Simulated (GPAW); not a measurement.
# TbCd (Pm-3m) in GPAW: convergence with plane-wave cutoff (eV)

Aim: find how far plane-wave cutoff (eV) must go before the results for TbCd settle, at LDA. This setting moves, with any that are tied to it; all else stays.

Program: GPAW 26.7.0. These are calculated values, not measurements. Logs are shortened: lines on timing, memory, paths and dates and some standing lists are left out, and cuts for length are marked. The log counts tension as positive stress, the text compression.

## 1. Starting point

It takes space group Pm-3m (No. 221, cubic). The conventional cell has a = 3.734 Å, b = 3.734 Å, c = 3.734 Å, α = 90.00°, β = 90.00°, γ = 90.00°. Tb (site symmetry m-3m) is surrounded by 8 Cd at 3.23 Å. Cd (site symmetry m-3m) is surrounded by 8 Tb at 3.23 Å.

## 2. With plane-wave cutoff (eV) 300

run.py

```python
from ase.dft.bandgap import bandgap
from ase.io import read, write
from ase.units import GPa
from gpaw import GPAW, PW

atoms = read('POSCAR')
atoms.set_initial_magnetic_moments([6.0, 0.0])

calc = GPAW(mode=PW(300),
            xc='LDA',
            kpts={'size': (6, 6, 6), 'gamma': True},
            occupations={'name': 'fermi-dirac', 'width': 0.05},
            nbands=30,
            convergence={'density': 1e-05, 'energy': 1e-05},
            maxiter=100,
            txt='gpaw.txt')
atoms.calc = calc
energy = atoms.get_potential_energy()
forces = atoms.get_forces()
stress = atoms.get_stress()
calc.write('gs.gpw')
write('result.traj', atoms)
print(f'Energy: {energy:.6f} eV')
print('Forces (eV/A):')
print(forces.round(4))
print('Stress (GPa):', (stress / GPa).round(3))
print('Moments:', calc.get_magnetic_moments().round(3))
print('Fermi level:', round(calc.get_fermi_level(), 4), 'eV')
print(f'Gap: {bandgap(calc)[0]:.4f} eV, direct: {bandgap(calc, direct=True)[0]:.4f} eV')
```

POSCAR

```
TbCd
1.0
    3.7340000000      0.0000000000      0.0000000000
    0.0000000000      3.7340000000      0.0000000000
    0.0000000000      0.0000000000      3.7340000000
Tb Cd
1 1
Direct
    0.0000000000      0.0000000000      0.0000000000
    0.5000000000      0.5000000000      0.5000000000
```

Potentials or basis: the program's PAW data sets (release 1.2.1) made for this functional, pw.

Run with:

```console
$ OMP_NUM_THREADS=1 python run.py
```

gpaw.txt:

```text
__  _  _
 | _ |_)|_||  |
 |__||  | ||/\| - 26.7.0

Input parameters:
  mode=PW(ecut=300.0),
  convergence={'density': 1e-05, 'energy': 1e-05},
  kpts=MonkhorstPack(size=(6, 6, 6), gamma=True),
  maxiter=100,
  nbands=30,
  occupations=Occupations(name='fermi-dirac', width=0.05),
  xc=XC(name='LDA')

Diagonalizing LCAO Hamiltonian
Converting LCAO to pw mode
   .--------.
  /|        |
 * |        |
 | |   Cd   |
 | |        |
 | .--------.
 |/        /
 Tb-------*

Atoms  # Å, Bohr magnetons
|   | symbol |        x |        y |        z |    initial magnetic moments |
|---|--------|----------|----------|----------|-----------------------------|
| 0 |     Tb | 0.000000 | 0.000000 | 0.000000 | ( 0.0000,  0.0000,  6.0000) |
| 1 |     Cd | 1.867000 | 1.867000 | 1.867000 | ( 0.0000,  0.0000,  0.0000) |

Unit cell  # Å
| periodic |        x |        y |        z |  lengths |    angles |
|----------|----------|----------|----------|----------|-----------|
|      yes | 3.734000 | 0.000000 | 0.000000 | 3.734000 | 90.000000 |
|      yes | 0.000000 | 3.734000 | 0.000000 | 3.734000 | 90.000000 |
|      yes | 0.000000 | 0.000000 | 3.734000 | 3.734000 | 90.000000 |

Number of symmetries: 48
Symmetry operations  # r_c * U_cc + t_c -> r_c
|    | kind |            matrix            |
|----|------|------------------------------|
|  0 |  E   |  1, 0, 0,  0, 1, 0,  0, 0, 1 |
|  1 |  σ   |  1, 0, 0,  0, 1, 0,  0, 0,-1 |
|  2 |  σ   |  1, 0, 0,  0, 0, 1,  0, 1, 0 |
|  3 |  C4  |  1, 0, 0,  0, 0, 1,  0,-1, 0 |
|  4 |  C4  |  1, 0, 0,  0, 0,-1,  0, 1, 0 |
|  5 |  σ   |  1, 0, 0,  0, 0,-1,  0,-1, 0 |
|  6 |  σ   |  1, 0, 0,  0,-1, 0,  0, 0, 1 |
|  7 |  C2  |  1, 0, 0,  0,-1, 0,  0, 0,-1 |
|  8 |  σ   |  0, 1, 0,  1, 0, 0,  0, 0, 1 |
|  9 |  C2  |  0, 1, 0,  1, 0, 0,  0, 0,-1 |
| 10 |  C3  |  0, 1, 0,  0, 0, 1,  1, 0, 0 |
| 11 |  S6  |  0, 1, 0,  0, 0, 1, -1, 0, 0 |
| 12 |  S6  |  0, 1, 0,  0, 0,-1,  1, 0, 0 |
| 13 |  C3  |  0, 1, 0,  0, 0,-1, -1, 0, 0 |
| 14 |  C4  |  0, 1, 0, -1, 0, 0,  0, 0, 1 |
| 15 |  S4  |  0, 1, 0, -1, 0, 0,  0, 0,-1 |
| 16 |  C3  |  0, 0, 1,  1, 0, 0,  0, 1, 0 |
| 17 |  S6  |  0, 0, 1,  1, 0, 0,  0,-1, 0 |
| 18 |  σ   |  0, 0, 1,  0, 1, 0,  1, 0, 0 |
| 19 |  C4  |  0, 0, 1,  0, 1, 0, -1, 0, 0 |
| 20 |  C2  |  0, 0, 1,  0,-1, 0,  1, 0, 0 |
| 21 |  S4  |  0, 0, 1,  0,-1, 0, -1, 0, 0 |
| 22 |  S6  |  0, 0, 1, -1, 0, 0,  0, 1, 0 |
| 23 |  C3  |  0, 0, 1, -1, 0, 0,  0,-1, 0 |
| 24 |  S6  |  0, 0,-1,  1, 0, 0,  0, 1, 0 |
| 25 |  C3  |  0, 0,-1,  1, 0, 0,  0,-1, 0 |
| 26 |  C4  |  0, 0,-1,  0, 1, 0,  1, 0, 0 |
| 27 |  σ   |  0, 0,-1,  0, 1, 0, -1, 0, 0 |
| 28 |  S4  |  0, 0,-1,  0,-1, 0,  1, 0, 0 |
| 29 |  C2  |  0, 0,-1,  0,-1, 0, -1, 0, 0 |
| 30 |  C3  |  0, 0,-1, -1, 0, 0,  0, 1, 0 |
| 31 |  S6  |  0, 0,-1, -1, 0, 0,  0,-1, 0 |
| 32 |  C4  |  0,-1, 0,  1, 0, 0,  0, 0, 1 |
| 33 |  S4  |  0,-1, 0,  1, 0, 0,  0, 0,-1 |
| 34 |  S6  |  0,-1, 0,  0, 0, 1,  1, 0, 0 |
| 35 |  C3  |  0,-1, 0,  0, 0, 1, -1, 0, 0 |
| 36 |  C3  |  0,-1, 0,  0, 0,-1,  1, 0, 0 |
| 37 |  S6  |  0,-1, 0,  0, 0,-1, -1, 0, 0 |
| 38 |  σ   |  0,-1, 0, -1, 0, 0,  0, 0, 1 |
| 39 |  C2  |  0,-1, 0, -1, 0, 0,  0, 0,-1 |
| 40 |  σ   | -1, 0, 0,  0, 1, 0,  0, 0, 1 |
| 41 |  C2  | -1, 0, 0,  0, 1, 0,  0, 0,-1 |
| 42 |  C2  | -1, 0, 0,  0, 0, 1,  0, 1, 0 |
| 43 |  S4  | -1, 0, 0,  0, 0, 1,  0,-1, 0 |
| 44 |  S4  | -1, 0, 0,  0, 0,-1,  0, 1, 0 |
| 45 |  C2  | -1, 0, 0,  0, 0,-1,  0,-1, 0 |
| 46 |  C2  | -1, 0, 0,  0,-1, 0,  0, 0, 1 |
| 47 |  i   | -1, 0, 0,  0,-1, 0,  0, 0,-1 |

BZ-sampling:
  Number of BZ points: 216
  Number of IBZ points: 20

  Monkhorst-Pack size: [6, 6, 6]
  Monkhorst-Pack shift: [0.08333333333333333, 0.08333333333333333, 0.08333333333333333]

K-points  # in reciprocal-cell coordinates
|     |                                coordinates |     weight |
|-----|--------------------------------------------|------------|
|   0 | (  0.00000000,   0.00000000,   0.00000000) | 0.00462963 |
|   1 | (  0.16666667,   0.00000000,   0.00000000) | 0.02777778 |
|   2 | (  0.16666667,   0.16666667,   0.00000000) | 0.05555556 |
|   3 | (  0.16666667,   0.16666667,   0.16666667) | 0.03703704 |
|   4 | (  0.33333333,   0.00000000,   0.00000000) | 0.02777778 |
|   5 | (  0.33333333,   0.16666667,   0.00000000) | 0.11111111 |
|   6 | (  0.33333333,   0.16666667,   0.16666667) | 0.11111111 |
|   7 | (  0.33333333,   0.33333333,   0.00000000) | 0.05555556 |
|   8 | (  0.33333333,   0.33333333,   0.16666667) | 0.11111111 |
|   9 | (  0.33333333,   0.33333333,   0.33333333) | 0.03703704 |
| ... |                                            |            |
|  19 | (  0.50000000,   0.50000000,   0.50000000) | 0.00462963 |

Plane wave coefficients: 630
Cutoff: 300.0 eV

Spin-components: 2 (collinear spins)
Bands:           30
Projectors:      14
Spin-degeneracy: 1
Datatype:        complex128

Parallelization:
  kpt:    1
  domain: 1
  band:   1

Density:
  Valence electrons: 31.0
  Components: 2
  Grid points: [15 15 15]
  Charge: 0.0  # |e|

Potential:
  Grid points: [15 15 15]

species:
  Tb:
    name:    Terbium
    Z:       65.0
    valence: 19
    core:    46
    charge:  0.0  # [|e|]
    compensation charges:
      type: gauss
      rc: 0.35  # [Å]
      lmax: 2
    cutoffs:
      filter: 1.17  # [Å]
      core: 1.82  # [Å]
    projectors
    | kind |    occ | energy [eV] | rcut [Å] |
    |------|--------|-------------|----------|
    |   5s |  2.000 |     -47.627 |    1.164 |
    |   6s |  2.000 |      -3.852 |    1.164 |
    |   5p |  6.000 |     -24.950 |    1.164 |
    |   6p |  0.000 |      -1.220 |    1.164 |
    |   5d |  0.000 |      -1.462 |    1.164 |
    |   4f |  9.000 |      -3.233 |    1.164 |
    |    d |        |      25.749 |    1.164 |
    |    f |        |      23.978 |    1.164 |

    Using partial waves for Tb as LCAO basis

  Cd:
    name:    Cadmium
    Z:       48.0
    valence: 12
    core:    36
    charge:  0.0  # [|e|]
    compensation charges:
      type: gauss
      rc: 0.38  # [Å]
      lmax: 2
    cutoffs:
      filter: 2.12  # [Å]
      core: 2.62  # [Å]
    projectors
    | kind |    occ | energy [eV] | rcut [Å] |
    |------|--------|-------------|----------|
    |   5s |  2.000 |      -5.950 |    1.191 |
    |   5p |  0.000 |      -1.328 |    1.228 |
    |   4d | 10.000 |     -11.904 |    1.164 |
    |    s |        |      21.261 |    1.191 |
    |    p |        |      25.883 |    1.228 |
    |    d |        |      15.307 |    1.164 |

    Using partial waves for Cd as LCAO basis

Reference energy: -470441.012669  # eV

eigensolver:
  PPCG
  Converge bands: occupied
  niter=2

density mixing:
  MSR1-Mixer
  Pratt-step length: 0.05
  Maximum mixing coefficient: 0.75
  Old densities: 10
  SVD Regularization: 0.005
  Good broyden scale: 1.0
  Trust region scale: 1.0
  Backstep threshold: 4.0
  History deletion threshold: 6.0
  Fourier metric: weight=20.0, sigma=0.015

occupation numbers:
  Fermi-Dirac:
    width: 0.0500  # eV

poisson solver:
  ecut: 2400.0  # eV

xc functional:
  name: None

convergence criteria:
- Maximum integral of absolute [dens]ity change: 1e-05 electrons / valence electron
- Maximum [total energy] change in last 3 cyles: 1e-05 eV / valence electron
- Maximum integral of absolute [eigenst]ate change: 4e-08 eV^2 / valence electron
maximum number of iterations: 100

SCF iterations
|iter     | |      energy | eigst |  dens |  magmom |
|---------|-|-------------|-------|-------|---------|
|iter:   1| |  -19.846336 | -0.21 |       |  +5.8401|
|iter:   2| |   -9.729506 | -1.13 | -0.43 |  +5.6441|
|iter:   3| |   -9.659901 | -3.20 | -1.22 |  +5.6499|
|iter:   4| |   -9.537426 | -2.21 | -1.20 |  +5.7706|
|iter:   5| |   -9.469711 | -2.95 | -1.41 |  +5.7953|
|iter:   6| |   -9.470634 | -3.10 | -1.49 |  +5.8981|
|iter:   7| |   -9.464118 | -3.95 | -1.78 |  +5.9544|
|iter:   8| |   -9.463970 | -4.80 | -2.42 |  +5.9609|
|iter:   9| |   -9.464378 | -5.61 | -2.58 |  +5.9488|
|iter:  10| |   -9.464399 | -6.91 | -3.23 |  +5.9437|
|iter:  11| |   -9.464386c| -8.05c| -3.60 |  +5.9403|
|iter:  12| |   -9.464369c| -8.08c| -3.86 |  +5.9372|
|iter:  13| |   -9.464389c| -8.35c| -3.93 |  +5.9357|
|iter:  14| |   -9.464394c| -8.60c| -4.70 |  +5.9358|
|iter:  15| |   -9.464394c| -9.92c| -5.68c|  +5.9358|

Converged in 15 steps
Energy contributions relative to reference atoms: (reference = -470441.012669)

Energy contributions:
  Kinetic:         -36.053834
  Coulomb:          32.256157
  Zero:              1.767476
  External:          0.000000
  Xc:               -7.368167
  Entropy:          -0.132052
  Spinorbit:         0.000000
  ----------------------------
  Free energy:      -9.530420
  Extrapolated:     -9.464394

dipole moment: (-20.125987, -20.125987, -20.125987)  # |e|*Ang

Total magnetic moment: (0.000000, 0.000000, 5.935756)

Local magnetic moments
|        x |        y |         z |
|----------|----------|-----------|
| 0.000000 | 0.000000 |  5.687750 |  # Tb   0
| 0.000000 | 0.000000 | -0.000086 |  # Cd   1

Fermi level: 8.245
Eigenvalues  # (at kpt = [0.000, 0.000, 0.000])
| band index |      eig [eV] | occ [0-1] |      eig [eV] | occ [0-1] |
|------------|---------------|-----------|---------------|-----------|
|          0 |       -37.954 |     1.000 |       -35.517 |     1.000 |
|        ... |               |           |               |           |
|          6 |        -0.171 |     1.000 |        -0.167 |     1.000 |
|          7 |        -0.171 |     1.000 |        -0.167 |     1.000 |
|          8 |        -0.171 |     1.000 |        -0.167 |     1.000 |
|          9 |         1.237 |     1.000 |         1.435 |     1.000 |
|         10 |         4.222 |     1.000 |         8.305 |     0.234 |
|         11 |         4.222 |     1.000 |         8.305 |     0.234 |
|         12 |         4.222 |     1.000 |         8.305 |     0.233 |
|         13 |         4.222 |     1.000 |         8.320 |     0.182 |
|         14 |         4.222 |     1.000 |         8.320 |     0.182 |
|         15 |         4.223 |     1.000 |         8.320 |     0.182 |
|         16 |         4.276 |     1.000 |         8.396 |     0.047 |
|         17 |         8.260 |     0.426 |         8.803 |     0.000 |
|         18 |         8.260 |     0.426 |         8.803 |     0.000 |
|         19 |        12.340 |     0.000 |        13.155 |     0.000 |
|         20 |        12.340 |     0.000 |        13.155 |     0.000 |
|        ... |               |           |               |           |
|         29 |        21.136 |     0.000 |        21.467 |     0.000 |

No gap
No difference between direct/indirect transitions

Forces  # eV/Ang
|        x |        y |        z |
|----------|----------|----------|
| -0.00000 |  0.00000 |  0.00000 |  # Tb   0
| -0.00000 | -0.00000 | -0.00000 |  # Cd   1

Stress tensor  # eV/Ang^3
|        x |        y |        z |
|----------|----------|----------|
| 0.037435 | 0.000000 | 0.000000 |
| 0.000000 | 0.037435 | 0.000000 |
| 0.000000 | 0.000000 | 0.037435 |

# Writing to gs.gpw (mode='')
```

It took 23 s on 1 thread of Arm Neoverse V1, shared host; peak memory 0.18 GiB.

Results:

```
Free energy            : -9.5304 eV
Pressure               : -6.0 GPa
Band gap on the k mesh : none (metal or under the smearing width)
Net moment             : 5.94 μB per cell
Site moments           : Tb +5.69; Cd -0.00 μB
```

## 3. With plane-wave cutoff (eV) 350

run.py: that of step 2 with these lines changed.

```diff
@@ -8,3 +8,3 @@
 
-calc = GPAW(mode=PW(300),
+calc = GPAW(mode=PW(350),
             xc='LDA',
```

POSCAR is that of step 2.

Potentials or basis: the program's PAW data sets (release 1.2.1) made for this functional, pw.

Run with:

```console
$ OMP_NUM_THREADS=1 python run.py
```

It took 37 s on 1 thread of Arm Neoverse V1, shared host; peak memory 0.19 GiB.

What came out:

| Quantity | Value |
| --- | --- |
| Free energy | -9.7631 eV |
| Pressure | -6.9 GPa |
| Band gap on the k mesh | none (metal or under the smearing width) |
| Net moment | 5.92 μB per cell |
| Site moments | Tb +5.68; Cd -0.00 μB |

## 4. With plane-wave cutoff (eV) 400

run.py: that of step 3 with these lines changed.

```diff
@@ -8,3 +8,3 @@
 
-calc = GPAW(mode=PW(350),
+calc = GPAW(mode=PW(400),
             xc='LDA',
```

POSCAR is that of step 3.

Run with:

```console
$ OMP_NUM_THREADS=1 python run.py
```

It took 39 s on 1 thread of Arm Neoverse V1, shared host; peak memory 0.2 GiB.

What came out:

```yaml
Free_energy: -9.9932 eV
Pressure: -6.4 GPa
Band_gap_on_the_k_mesh: none (metal or under the smearing width)
Net_moment: 5.91 μB per cell
Site_moments: Tb +5.68; Cd -0.00 μB
```

## 5. With plane-wave cutoff (eV) 500

run.py: that of step 4 with these lines changed.

```diff
@@ -8,3 +8,3 @@
 
-calc = GPAW(mode=PW(400),
+calc = GPAW(mode=PW(500),
             xc='LDA',
```

POSCAR is that of step 4.

Run with:

```console
$ OMP_NUM_THREADS=1 python run.py
```

Run time: 38 s. Hardware: 1 thread of Arm Neoverse V1, shared host; peak memory 0.21 GiB.

What came out:

* Free energy: -10.1928 eV
* Pressure: -3.8 GPa
* Band gap on the k mesh: none (metal or under the smearing width)
* Net moment: 5.90 μB per cell
* Site moments: Tb +5.67; Cd -0.00 μB

## 6. With plane-wave cutoff (eV) 600

run.py: that of step 5 with these lines changed.

```diff
@@ -8,3 +8,3 @@
 
-calc = GPAW(mode=PW(500),
+calc = GPAW(mode=PW(600),
             xc='LDA',
```

POSCAR is that of step 5.

Potentials or basis: the program's PAW data sets (release 1.2.1) made for this functional, pw.

Run with:

```console
$ OMP_NUM_THREADS=1 python run.py
```

Run time: 67 s. Hardware: 1 thread of Arm Neoverse V1, shared host; peak memory 0.24 GiB.

The run converged. Its results:

```
Free energy            : -10.2111 eV
Pressure               : -3.3 GPa
Band gap on the k mesh : none (metal or under the smearing width)
Net moment             : 5.90 μB per cell
Site moments           : Tb +5.68; Cd -0.00 μB
```

## 7. With plane-wave cutoff (eV) 700

run.py: that of step 6 with these lines changed.

```diff
@@ -8,3 +8,3 @@
 
-calc = GPAW(mode=PW(600),
+calc = GPAW(mode=PW(700),
             xc='LDA',
```

POSCAR is that of step 6.

Run with:

```console
$ OMP_NUM_THREADS=1 python run.py
```

It took 72 s on 1 thread of Arm Neoverse V1, shared host; peak memory 0.25 GiB.

It converged, with:

| Item | Value |
| --- | --- |
| Free energy | -10.2247 eV |
| Pressure | -3.4 GPa |
| Band gap on the k mesh | none (metal or under the smearing width) |
| Net moment | 5.90 μB per cell |
| Site moments | Tb +5.67; Cd -0.00 μB |

## 8. With plane-wave cutoff (eV) 800

run.py: that of step 7 with these lines changed.

```diff
@@ -8,3 +8,3 @@
 
-calc = GPAW(mode=PW(700),
+calc = GPAW(mode=PW(800),
             xc='LDA',
```

POSCAR is that of step 7.

Run with:

```console
$ OMP_NUM_THREADS=1 python run.py
```

Run time: 73 s. Hardware: 1 thread of Arm Neoverse V1, shared host; peak memory 0.27 GiB.

The run converged. Its results:

* Free energy: -10.2337 eV
* Pressure: -3.2 GPa
* Band gap on the k mesh: none (metal or under the smearing width)
* Net moment: 5.90 μB per cell
* Site moments: Tb +5.67; Cd -0.00 μB

## 9. With plane-wave cutoff (eV) 1000

run.py: that of step 8 with these lines changed.

```diff
@@ -8,3 +8,3 @@
 
-calc = GPAW(mode=PW(800),
+calc = GPAW(mode=PW(1000),
             xc='LDA',
```

POSCAR is that of step 8.

Potentials or basis: the program's PAW data sets (release 1.2.1) made for this functional, pw.

Run with:

```console
$ OMP_NUM_THREADS=1 python run.py
```

Wall time 1.9 min (1 thread of Arm Neoverse V1, shared host); peak memory 0.31 GiB.

It converged, with:

| Item | Value |
| --- | --- |
| Free energy | -10.2369 eV |
| Pressure | -3.2 GPa |
| Band gap on the k mesh | none (metal or under the smearing width) |
| Net moment | 5.90 μB per cell |
| Site moments | Tb +5.67; Cd -0.00 μB |

## 10. With plane-wave cutoff (eV) 1200

run.py: that of step 9 with these lines changed.

```diff
@@ -8,3 +8,3 @@
 
-calc = GPAW(mode=PW(1000),
+calc = GPAW(mode=PW(1200),
             xc='LDA',
```

POSCAR is that of step 9.

Run with:

```console
$ OMP_NUM_THREADS=1 python run.py
```

Wall time 2.4 min (1 thread of Arm Neoverse V1, shared host); peak memory 0.35 GiB.

It converged, with:

```
Free energy            : -10.2396 eV
Pressure               : -3.1 GPa
Band gap on the k mesh : none (metal or under the smearing width)
Net moment             : 5.90 μB per cell
Site moments           : Tb +5.67; Cd -0.00 μB
```

## 11. Result

| plane-wave cutoff (eV) | energy less the tightest run, at zero smearing (meV/atom) | pressure (GPa) | largest site moment (μB) | SCF cycles | CPU time (s) | peak memory (GiB) |
| --- | --- | --- | --- | --- | --- | --- |
| 300 | 354.24 | -6.00 | 5.69 | 15 | 23 | 0.18 |
| 350 | 238.01 | -6.90 | 5.68 | 15 | 37 | 0.19 |
| 400 | 123.14 | -6.36 | 5.68 | 15 | 39 | 0.2 |
| 500 | 23.37 | -3.78 | 5.67 | 15 | 38 | 0.21 |
| 600 | 14.27 | -3.26 | 5.68 | 15 | 67 | 0.24 |
| 700 | 7.47 | -3.37 | 5.67 | 15 | 72 | 0.25 |
| 800 | 2.96 | -3.20 | 5.67 | 15 | 73 | 0.27 |
| 1000 | 1.35 | -3.20 | 5.67 | 15 | 110 | 0.31 |
| 1200 | 0.00 | -3.15 | 5.67 | 15 | 140 | 0.35 |

Against the tightest run, the pressure stays within 0.1 GPa from 800 on; the largest site moment stays within 0.02 μB from 300 on. Not settled before the last step: the energy (to 1 meV/atom). The tightest run that finished is the yardstick and may itself not be fully converged.

Caveats: one-centre terms of the f shell are cut off; the magnetic or orbital state may not be the lowest; spin-orbit coupling is left out, which moves the levels of the heavy elements; without U or exact exchange the f levels are misplaced, which can close gaps and shift moments and volumes.
